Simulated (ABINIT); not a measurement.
ScCu: single point with LDA-Teter

ScCu:

```
Cu Sc
1.0
     3.25600    0.00000    0.00000
     0.00000    3.25600    0.00000
     0.00000    0.00000    3.25600
Cu Sc
1 1
Direct
  0.00000 0.00000 0.00000
  0.50000 0.50000 0.50000
```

```json
{
 "Program": "ABINIT 10.8.3 (patched build)",
 "Task": "single point",
 "Functional": "LDA-Teter",
 "Potentials or basis": "HGH LDA",
 "Cutoff": "490 eV",
 "k mesh": "6 × 6 × 6",
 "Occupations": "fermi-dirac, width 0.05 eV",
 "Spin": "no spin polarisation"
}
```

* Band gap on the k mesh: none (metal or under the smearing width)
* Valence electrons inside the program's atomic spheres: Cu 0.46; Sc 0.67

Levels at points of the mesh, in eV from the Fermi level:
```tsv
k point	band 1	band 2	band 3	band 4	band 5	band 6
(0.00, 0.00, 0.00)	-6.49	0.46	0.46	3.61	3.61	3.61
(0.50, 0.00, 0.00)	-3.14	-3.13	1.46	2.13	2.13	3.82
(0.50, 0.50, 0.00)	-2.46	0.42	0.49	0.49	2.46	2.46
(0.50, 0.50, 0.50)	-1.00	-1.00	-1.00	4.68	4.95	5.27
```

Run time: 1.9 s on 1 thread of Arm Neoverse V2, with other jobs on the host, peak memory 0.05 GiB.

Caveat: HGH potentials are hard and often keep d shells in the core, so these values are rough.
